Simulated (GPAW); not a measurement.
# Si (Fd-3m) in GPAW: notebook

The runs below take Si through band structure, equation of state, with PBE, RPBE+D3(BJ), BLYP+D4.

All numbers are computed with GPAW 26.7.0; they aren't measurements. Logs are shortened: lines on timing, memory, paths and dates and some standing lists are left out, and cuts for length are marked. The log counts tension as positive stress, the text compression.

### Step 1. The structure

It takes space group Fd-3m (No. 227, cubic). Conventional cell: a = 5.444 Å, b = 5.444 Å, c = 5.444 Å, α = 90.00°, β = 90.00°, γ = 90.00°. Around Si (site symmetry -43m) lie 4 Si at 2.36 Å.

### Step 2. Band structure, PBE

File run.py:

```python
from ase.dft.bandgap import bandgap
from ase.io import read, write
from gpaw import GPAW

atoms = read('Si.xyz')

calc = GPAW(mode='lcao',
            h=0.2,
            basis='szp(dzp)',
            xc='PBE',
            kpts={'size': (8, 8, 8), 'gamma': True},
            occupations={'name': 'fermi-dirac', 'width': 0.05},
            convergence={'density': 1e-05, 'energy': 1e-05},
            maxiter=150,
            txt='gpaw.txt')
atoms.calc = calc
energy = atoms.get_potential_energy()
forces = atoms.get_forces()
calc.write('gs.gpw')
write('result.traj', atoms)
print(f'Energy: {energy:.6f} eV')
print('Forces (eV/A):')
print(forces.round(4))
print('Fermi level:', round(calc.get_fermi_level(), 4), 'eV')
print(f'Gap: {bandgap(calc)[0]:.4f} eV, direct: {bandgap(calc, direct=True)[0]:.4f} eV')

path = atoms.cell.bandpath('GXWKGLUWLK,UX', npoints=80, eps=1e-4)
bs_calc = calc.fixed_density(kpts=path, symmetry='off', txt='bands.txt')
bs = bs_calc.band_structure()
bs.write('bs.json')
print(f'Gap on the path: {bandgap(bs_calc)[0]:.4f} eV')
```

File Si.xyz:

```xyz
2
Lattice="0.0000000000 2.7218511865 2.7218511865 2.7218511865 0.0000000000 2.7218511865 2.7218511865 2.7218511865 0.0000000000" Properties=species:S:1:pos:R:3 pbc="T T T"
Si     2.7218511865      2.7218511865      2.7218511865
Si     4.0827767798      4.0827767798      4.0827767798
```

Potentials or basis: GPAW PAW data sets (gpaw-data 1.2.1), lcao:szp(dzp).

The run is started by

```sh
> OMP_NUM_THREADS=1 python run.py
```

gpaw.txt:

```text
__  _  _
 | _ |_)|_||  |
 |__||  | ||/\| - 26.7.0

Input parameters:
  mode=LCAO(),
  basis={'default': 'szp(dzp)'},
  convergence={'density': 1e-05, 'energy': 1e-05},
  h=0.2,
  kpts=MonkhorstPack(size=(8, 8, 8), gamma=True),
  maxiter=150,
  occupations=Occupations(name='fermi-dirac', width=0.05),
  xc=XC(name='PBE')

           Si

       Si

Atoms  # Å, Bohr magnetons
|   | symbol |        x |        y |        z |    initial magnetic moments |
|---|--------|----------|----------|----------|-----------------------------|
| 0 |     Si | 2.721851 | 2.721851 | 2.721851 | ( 0.0000,  0.0000,  0.0000) |
| 1 |     Si | 4.082777 | 4.082777 | 4.082777 | ( 0.0000,  0.0000,  0.0000) |

Unit cell  # Å
| periodic |        x |        y |        z |  lengths |    angles |
|----------|----------|----------|----------|----------|-----------|
|      yes | 0.000000 | 2.721851 | 2.721851 | 3.849279 | 60.000000 |
|      yes | 2.721851 | 0.000000 | 2.721851 | 3.849279 | 60.000000 |
|      yes | 2.721851 | 2.721851 | 0.000000 | 3.849279 | 60.000000 |

Number of symmetries: 24
Symmetry operations  # r_c * U_cc + t_c -> r_c
|    | kind |            matrix            |
|----|------|------------------------------|
|  0 |  E   |  1, 0, 0,  0, 1, 0,  0, 0, 1 |
|  1 |  σ   |  1, 0, 0,  0, 0, 1,  0, 1, 0 |
|  2 |  σ   |  1, 0,-1,  0, 1,-1,  0, 0,-1 |
|  3 |  C3  |  1, 0,-1,  0, 0,-1,  0, 1,-1 |
|  4 |  C3  |  1,-1, 0,  0,-1, 1,  0,-1, 0 |
|  5 |  σ   |  1,-1, 0,  0,-1, 0,  0,-1, 1 |
|  6 |  σ   |  0, 1, 0,  1, 0, 0,  0, 0, 1 |
|  7 |  C3  |  0, 1, 0,  0, 0, 1,  1, 0, 0 |
|  8 |  C2  |  0, 1,-1,  1, 0,-1,  0, 0,-1 |
|  9 |  S4  |  0, 1,-1,  0, 0,-1,  1, 0,-1 |
| 10 |  C3  |  0, 0, 1,  1, 0, 0,  0, 1, 0 |
| 11 |  σ   |  0, 0, 1,  0, 1, 0,  1, 0, 0 |
| 12 |  S4  |  0, 0,-1,  1, 0,-1,  0, 1,-1 |
| 13 |  C3  |  0, 0,-1,  0, 1,-1,  1, 0,-1 |
| 14 |  S4  |  0,-1, 1,  1,-1, 0,  0,-1, 0 |
| 15 |  C2  |  0,-1, 1,  0,-1, 0,  1,-1, 0 |
| 16 |  C3  |  0,-1, 0,  1,-1, 0,  0,-1, 1 |
| 17 |  S4  |  0,-1, 0,  0,-1, 1,  1,-1, 0 |
| 18 |  S4  | -1, 1, 0, -1, 0, 1, -1, 0, 0 |
| 19 |  C3  | -1, 1, 0, -1, 0, 0, -1, 0, 1 |
| 20 |  C3  | -1, 0, 1, -1, 1, 0, -1, 0, 0 |
| 21 |  S4  | -1, 0, 1, -1, 0, 0, -1, 1, 0 |
| 22 |  σ   | -1, 0, 0, -1, 1, 0, -1, 0, 1 |
| 23 |  C2  | -1, 0, 0, -1, 0, 1, -1, 1, 0 |

BZ-sampling:
  Number of BZ points: 512
  Number of IBZ points: 29

  Monkhorst-Pack size: [8, 8, 8]
  Monkhorst-Pack shift: [0.0625, 0.0625, 0.0625]

K-points  # in reciprocal-cell coordinates
|     |                                coordinates |     weight |
|-----|--------------------------------------------|------------|
|   0 | (  0.00000000,   0.00000000,   0.00000000) | 0.00195312 |
|   1 | (  0.12500000,   0.12500000,   0.00000000) | 0.01171875 |
|   2 | (  0.12500000,   0.12500000,   0.12500000) | 0.01562500 |
|   3 | (  0.25000000,   0.12500000,   0.12500000) | 0.02343750 |
|   4 | (  0.25000000,   0.25000000,   0.00000000) | 0.01171875 |
|   5 | (  0.25000000,   0.25000000,   0.12500000) | 0.04687500 |
|   6 | (  0.25000000,   0.25000000,   0.25000000) | 0.01562500 |
|   7 | (  0.37500000,   0.25000000,  -0.37500000) | 0.04687500 |
|   8 | (  0.37500000,   0.25000000,   0.12500000) | 0.04687500 |
|   9 | (  0.37500000,   0.25000000,   0.25000000) | 0.04687500 |
| ... |                                            |            |
|  28 | (  0.50000000,   0.50000000,   0.50000000) | 0.00781250 |

basis functions: 18
Spin-components: 1 (collinear spins)
Bands:           8
Projectors:      10
Spin-degeneracy: 2
Datatype:        <class 'complex'>

Parallelization:
  kpt:    1
  domain: 1
  band:   1

Density:
  Valence electrons: 8.0
  Components: 1
  Grid points: [16 16 16]
  Charge: 0.0  # |e|

Potential:
  Grid points: [16 16 16]

species:
  Si:
    name:    Silicon
    Z:       14.0
    valence: 4
    core:    10
    charge:  0.0  # [|e|]
    compensation charges:
      type: gauss
      rc: 0.33  # [Å]
      lmax: 2
    cutoffs:
      filter: 1.86  # [Å]
      core: 2.06  # [Å]
    projectors
    | kind |    occ | energy [eV] | rcut [Å] |
    |------|--------|-------------|----------|
    |   3s |  2.000 |     -10.812 |    1.058 |
    |   3p |  2.000 |      -4.081 |    1.058 |
    |    s |        |      16.399 |    1.058 |
    |    p |        |      23.130 |    1.058 |
    |    d |        |       0.000 |    1.058 |

    LCAO basis set for Si:
      Name: szp(dzp)
      File: <dir>
      Number of radial functions: 3
      Number of spherical harmonics: 9
        l=0, rc=6.8594 Bohr: 3s-sz confined orbital
        l=1, rc=9.0625 Bohr: 3p-sz confined orbital
        l=2, rc=9.0625 Bohr: d-type Gaussian polarization
      Number of RI-basis functions 0

Reference energy: -15772.688500  # eV

eigensolver:
  <gpaw.new.lcao.eigensolver.LCAOEigensolver object>
density mixing:
  MSR1-Mixer
  Pratt-step length: 0.05
  Maximum mixing coefficient: 0.75
  Old densities: 10
  SVD Regularization: 0.005
  Good broyden scale: 1.0
  Trust region scale: 1.0
  Backstep threshold: 4.0
  History deletion threshold: 6.0
  Fourier metric: weight=20.0, sigma=0.015

occupation numbers:
  Fermi-Dirac:
    width: 0.0500  # eV

FastPoissonSolver using
    Stencil: 12*3+1=37 point O(h^6) finite-difference Laplacian
    FFT axes: [np.int64(0), np.int64(1), np.int64(2)]
    FST axes: []

xc functional:
  name: PBE with 2 nearest neighbor stencil
interpolation: tri-quintic # 5. degree polynomial

           Si

       Si

Atoms  # Å, Bohr magnetons
|   | symbol |        x |        y |        z |    initial magnetic moments |
|---|--------|----------|----------|----------|-----------------------------|
| 0 |     Si | 2.721851 | 2.721851 | 2.721851 | ( 0.0000,  0.0000,  0.0000) |
| 1 |     Si | 4.082777 | 4.082777 | 4.082777 | ( 0.0000,  0.0000,  0.0000) |

Unit cell  # Å
| periodic |        x |        y |        z |  lengths |    angles |
|----------|----------|----------|----------|----------|-----------|
|      yes | 0.000000 | 2.721851 | 2.721851 | 3.849279 | 60.000000 |
|      yes | 2.721851 | 0.000000 | 2.721851 | 3.849279 | 60.000000 |
|      yes | 2.721851 | 2.721851 | 0.000000 | 3.849279 | 60.000000 |

Number of symmetries: 24
Symmetry operations  # r_c * U_cc + t_c -> r_c
|    | kind |            matrix            |
|----|------|------------------------------|
|  0 |  E   |  1, 0, 0,  0, 1, 0,  0, 0, 1 |
|  1 |  σ   |  1, 0, 0,  0, 0, 1,  0, 1, 0 |
|  2 |  σ   |  1, 0,-1,  0, 1,-1,  0, 0,-1 |
|  3 |  C3  |  1, 0,-1,  0, 0,-1,  0, 1,-1 |
|  4 |  C3  |  1,-1, 0,  0,-1, 1,  0,-1, 0 |
|  5 |  σ   |  1,-1, 0,  0,-1, 0,  0,-1, 1 |
|  6 |  σ   |  0, 1, 0,  1, 0, 0,  0, 0, 1 |
|  7 |  C3  |  0, 1, 0,  0, 0, 1,  1, 0, 0 |
|  8 |  C2  |  0, 1,-1,  1, 0,-1,  0, 0,-1 |
|  9 |  S4  |  0, 1,-1,  0, 0,-1,  1, 0,-1 |
| 10 |  C3  |  0, 0, 1,  1, 0, 0,  0, 1, 0 |
| 11 |  σ   |  0, 0, 1,  0, 1, 0,  1, 0, 0 |
| 12 |  S4  |  0, 0,-1,  1, 0,-1,  0, 1,-1 |
| 13 |  C3  |  0, 0,-1,  0, 1,-1,  1, 0,-1 |
| 14 |  S4  |  0,-1, 1,  1,-1, 0,  0,-1, 0 |
| 15 |  C2  |  0,-1, 1,  0,-1, 0,  1,-1, 0 |
| 16 |  C3  |  0,-1, 0,  1,-1, 0,  0,-1, 1 |
| 17 |  S4  |  0,-1, 0,  0,-1, 1,  1,-1, 0 |
| 18 |  S4  | -1, 1, 0, -1, 0, 1, -1, 0, 0 |
| 19 |  C3  | -1, 1, 0, -1, 0, 0, -1, 0, 1 |
| 20 |  C3  | -1, 0, 1, -1, 1, 0, -1, 0, 0 |
| 21 |  S4  | -1, 0, 1, -1, 0, 0, -1, 1, 0 |
| 22 |  σ   | -1, 0, 0, -1, 1, 0, -1, 0, 1 |
| 23 |  C2  | -1, 0, 0, -1, 0, 1, -1, 1, 0 |

BZ-sampling:
  Number of BZ points: 512
  Number of IBZ points: 29

  Monkhorst-Pack size: [8, 8, 8]
  Monkhorst-Pack shift: [0.0625, 0.0625, 0.0625]

K-points  # in reciprocal-cell coordinates
|     |                                coordinates |     weight |
|-----|--------------------------------------------|------------|
|   0 | (  0.00000000,   0.00000000,   0.00000000) | 0.00195312 |
|   1 | (  0.12500000,   0.12500000,   0.00000000) | 0.01171875 |
|   2 | (  0.12500000,   0.12500000,   0.12500000) | 0.01562500 |
|   3 | (  0.25000000,   0.12500000,   0.12500000) | 0.02343750 |
|   4 | (  0.25000000,   0.25000000,   0.00000000) | 0.01171875 |
|   5 | (  0.25000000,   0.25000000,   0.12500000) | 0.04687500 |
|   6 | (  0.25000000,   0.25000000,   0.25000000) | 0.01562500 |
|   7 | (  0.37500000,   0.25000000,  -0.37500000) | 0.04687500 |
|   8 | (  0.37500000,   0.25000000,   0.12500000) | 0.04687500 |
|   9 | (  0.37500000,   0.25000000,   0.25000000) | 0.04687500 |
| ... |                                            |            |
|  28 | (  0.50000000,   0.50000000,   0.50000000) | 0.00781250 |

basis functions: 18
Spin-components: 1 (collinear spins)
Bands:           8
Projectors:      10
Spin-degeneracy: 2
Datatype:        <class 'complex'>

Parallelization:
  kpt:    1
  domain: 1
  band:   1

Density:
  Valence electrons: 8.0
  Components: 1
  Grid points: [16 16 16]
  Charge: 0.0  # |e|

Potential:
  Grid points: [16 16 16]

species:
  Si:
    name:    Silicon
    Z:       14.0
    valence: 4
    core:    10
    charge:  0.0  # [|e|]
    compensation charges:
      type: gauss
      rc: 0.33  # [Å]
      lmax: 2
    cutoffs:
      filter: 1.86  # [Å]
      core: 2.06  # [Å]
    projectors
    | kind |    occ | energy [eV] | rcut [Å] |
    |------|--------|-------------|----------|
    |   3s |  2.000 |     -10.812 |    1.058 |
    |   3p |  2.000 |      -4.081 |    1.058 |
    |    s |        |      16.399 |    1.058 |
    |    p |        |      23.130 |    1.058 |
    |    d |        |       0.000 |    1.058 |

    LCAO basis set for Si:
      Name: szp(dzp)
      File: <dir>
      Number of radial functions: 3
      Number of spherical harmonics: 9
        l=0, rc=6.8594 Bohr: 3s-sz confined orbital
        l=1, rc=9.0625 Bohr: 3p-sz confined orbital
        l=2, rc=9.0625 Bohr: d-type Gaussian polarization
      Number of RI-basis functions 0

Reference energy: -15772.688500  # eV

eigensolver:
  <gpaw.new.lcao.eigensolver.LCAOEigensolver object>
density mixing:
  MSR1-Mixer
  Pratt-step length: 0.05
  Maximum mixing coefficient: 0.75
  Old densities: 10
  SVD Regularization: 0.005
  Good broyden scale: 1.0
  Trust region scale: 1.0
  Backstep threshold: 4.0
  History deletion threshold: 6.0
  Fourier metric: weight=20.0, sigma=0.015

occupation numbers:
  Fermi-Dirac:
    width: 0.0500  # eV

FastPoissonSolver using
    Stencil: 12*3+1=37 point O(h^6) finite-difference Laplacian
    FFT axes: [np.int64(0), np.int64(1), np.int64(2)]
    FST axes: []

xc functional:
  name: PBE with 2 nearest neighbor stencil
interpolation: tri-quintic # 5. degree polynomial

convergence criteria:
- Maximum integral of absolute [dens]ity change: 1e-05 electrons / valence electron
- Maximum [total energy] change in last 3 cyles: 1e-05 eV / valence electron
- Maximum integral of absolute [eigenst]ate change: 4e-08 eV^2 / valence electron
maximum number of iterations: 150

SCF iterations
|iter     | |      energy | eigst |  dens |
|---------|-|-------------|-------|-------|
|iter:   1| |  -10.174617 |      c|       |
|iter:   2| |  -10.179045 |      c| -0.92 |
|iter:   3| |  -10.211685 |      c| -0.95 |
|iter:   4| |  -10.214668 |      c| -1.46 |
|iter:   5| |  -10.214668 |      c| -4.08 |
|iter:   6| |  -10.214668c|      c| -4.79 |
|iter:   7| |  -10.214668c|      c| -6.17c|

Converged in 7 steps
Energy contributions relative to reference atoms: (reference = -15772.688500)

Energy contributions:
  Kinetic:          -0.353681
  Coulomb:           0.736098
  Zero:             -0.008267
  External:          0.000000
  Xc:              -10.588817
  Entropy:          -0.000001
  Spinorbit:         0.000000
  ----------------------------
  Free energy:     -10.214668
  Extrapolated:    -10.214668

dipole moment: (3.722383, 3.722383, 3.722383)  # |e|*Ang

Fermi level: 5.379
Eigenvalues  # (at kpt = [0.000, 0.000, 0.000])
| band index |      eig [eV] | occ [0-2] |
|------------|---------------|-----------|
|          0 |        -6.953 |     2.000 |
|          1 |         4.903 |     2.000 |
|          2 |         4.903 |     2.000 |
|          3 |         4.903 |     2.000 |
|          4 |         7.682 |     0.000 |
|          5 |         7.683 |     0.000 |
|          6 |         7.683 |     0.000 |
|          7 |         8.182 |     0.000 |

Gap: 0.985 eV
Transition (v -> c):
  (s=0, k=0, n=3, [0.00, 0.00, 0.00]) -> (s=0, k=12, n=4, [0.38, 0.38, 0.00])
Direct/indirect transitions are different
Direct gap: 2.779 eV
Transition at: (s=0, k=0, n=3, [0.00, 0.00, 0.00])

Forces  # eV/Ang
|       x |        y |        z |
|---------|----------|----------|
| 0.00000 | -0.00000 |  0.00000 |  # Si   0
| 0.00000 | -0.00000 | -0.00000 |  # Si   1

# Writing to gs.gpw (mode='')
```

It took 52 s on 1 thread of AMD EPYC 7B13 (Zen 3), shared host; peak memory 0.15 GiB.

These settings aren't checked as converged: the numbers below hold their error.

What came out:

* Free energy: -10.2147 eV
* Band gap on the k mesh: 0.98 eV, indirect (least direct gap 2.78 eV)
* Band gap along the path: 0.99 eV, indirect (least direct gap 2.78 eV)

Caveat: the real-space grid adds noise to forces; the basis of atomic orbitals isn't converged, which shifts pressures, moduli and gaps.

### Step 3. Equation of state, RPBE+D3(BJ)

File run.py:

```python
from ase.calculators.mixing import SumCalculator
from ase.eos import EquationOfState
from ase.io import Trajectory, read
from ase.units import GPa
from dftd3.ase import DFTD3
from gpaw import GPAW, PW

atoms = read('POSCAR')

traj = Trajectory('eos.traj', 'w')
volumes, energies = [], []
for x in [0.94, 0.96, 0.98, 1.0, 1.02, 1.04, 1.06]:
    a = atoms.copy()
    a.set_cell(atoms.cell * x**(1 / 3), scale_atoms=True)
    calc = GPAW(mode=PW(600),
                xc='RPBE',
                kpts={'size': (8, 8, 8), 'gamma': True},
                occupations={'name': 'fermi-dirac', 'width': 0.05},
                nbands=11,
                convergence={'density': 1e-05, 'energy': 1e-05},
                maxiter=150,
                txt=f'eos-{x:.2f}.txt')
    a.calc = SumCalculator([calc, DFTD3(method='rpbe', damping='d3bj')])
    energies.append(a.get_potential_energy())
    volumes.append(a.get_volume())
    p = -a.get_stress()[:3].mean() / GPa
    calc.write(f'eos-{x:.2f}.gpw')
    traj.write(a)
    print(f'{x:.2f} {volumes[-1]:10.4f} A^3 {energies[-1]:14.6f} eV {p:9.3f} GPa', flush=True)

v0, e0, B = EquationOfState(volumes, energies, eos='birchmurnaghan').fit()
print(f'V0 = {v0:.4f} A^3, E0 = {e0:.6f} eV, B0 = {B / GPa:.2f} GPa')
```

File POSCAR:

```
Si
1.0
    0.0000000000      2.7218511865      2.7218511865
    2.7218511865      0.0000000000      2.7218511865
    2.7218511865      2.7218511865      0.0000000000
Si
2
Direct
    0.5000000000      0.5000000000      0.5000000000
    0.7500000000      0.7500000000      0.7500000000
```

Potentials or basis: the program's PAW data sets (release 1.2.1) made for this functional, pw.

The run is started by

```sh
> OMP_NUM_THREADS=1 python run.py
```

It took 43 s on 1 thread of AMD EPYC 7B13 (Zen 3), shared host; peak memory 0.23 GiB.

Results (log left out):

```yaml
Equilibrium_volume: "18.70 Å³/atom (rough: see the caveat)"
Bulk_modulus: 113 GPa (rough)
```

Energy against volume, from the lowest point:
```csv
volume (Å³/atom),energy (meV/atom)
18.955,0.00
19.358,6.33
19.761,17.04
20.165,31.50
20.568,49.12
20.971,69.23
21.375,91.11
```

Caveat: the fit is doubtful: noisy points or a state that changes with volume; the minimum lies near or beyond the end of the volumes run.

### Step 4. Equation of state, BLYP+D4

Edit run.py of step 3 so:

```diff
@@ -1,9 +1,18 @@
+from ase import Atoms
 from ase.calculators.mixing import SumCalculator
 from ase.eos import EquationOfState
-from ase.io import Trajectory, read
+from ase.io import Trajectory
 from ase.units import GPa
-from dftd3.ase import DFTD3
-from gpaw import GPAW, PW
+from dftd4.ase import DFTD4
+from gpaw import GPAW, PW, setup_paths
 
-atoms = read('POSCAR')
+setup_paths.insert(0, '.')
+
+atoms = Atoms(['Si', 'Si'],
+              cell=[[0.0, 2.7218511865, 2.7218511865],
+                    [2.7218511865, 0.0, 2.7218511865],
+                    [2.7218511865, 2.7218511865, 0.0]],
+              scaled_positions=[[0.5, 0.5, 0.5],
+                                [0.75, 0.75, 0.75]],
+              pbc=True)
 
@@ -15,3 +24,3 @@
     calc = GPAW(mode=PW(600),
-                xc='RPBE',
+                xc='BLYP',
                 kpts={'size': (8, 8, 8), 'gamma': True},
@@ -20,5 +29,6 @@
                 convergence={'density': 1e-05, 'energy': 1e-05},
+                eigensolver='davidson',
                 maxiter=150,
                 txt=f'eos-{x:.2f}.txt')
-    a.calc = SumCalculator([calc, DFTD3(method='rpbe', damping='d3bj')])
+    a.calc = SumCalculator([calc, DFTD4(method='blyp')])
     energies.append(a.get_potential_energy())
```

Potentials or basis: PAW data sets generated in the run's folder for this functional, pw.

The run is started by

```sh
> gpaw-setup -f BLYP Si
> OMP_NUM_THREADS=1 python run.py
```

It took 45 s on 1 thread of AMD EPYC 7B13 (Zen 3), shared host; peak memory 0.23 GiB.

The run converged. Its results:

| Property | Result |
| --- | --- |
| Equilibrium volume | 19.97 Å³/atom |
| Bulk modulus | 89 GPa |
| Pressure derivative of the bulk modulus | 5.4 (rough: it moves with the points fitted) |

Energy against volume, from the lowest point:
| volume (Å³/atom) | energy (meV/atom) |
| --- | --- |
| 18.955 | 15.45 |
| 19.358 | 5.03 |
| 19.761 | 0.08 |
| 20.165 | 0.00 |
| 20.568 | 4.23 |
| 20.971 | 12.22 |
| 21.375 | 23.41 |

### Step 5. The reference run

An earlier run on the cell as given: functional PBEsol; potentials or basis PAW data sets generated in the run's folder for this functional; cutoff 600 eV; basis pw; k mesh 8 × 8 × 8; occupations fermi-dirac, width 0.05 eV; no spin polarisation.

* Pressure: -0.3 GPa
* Band gap on the k mesh: 0.52 eV, indirect (least direct gap 2.52 eV)
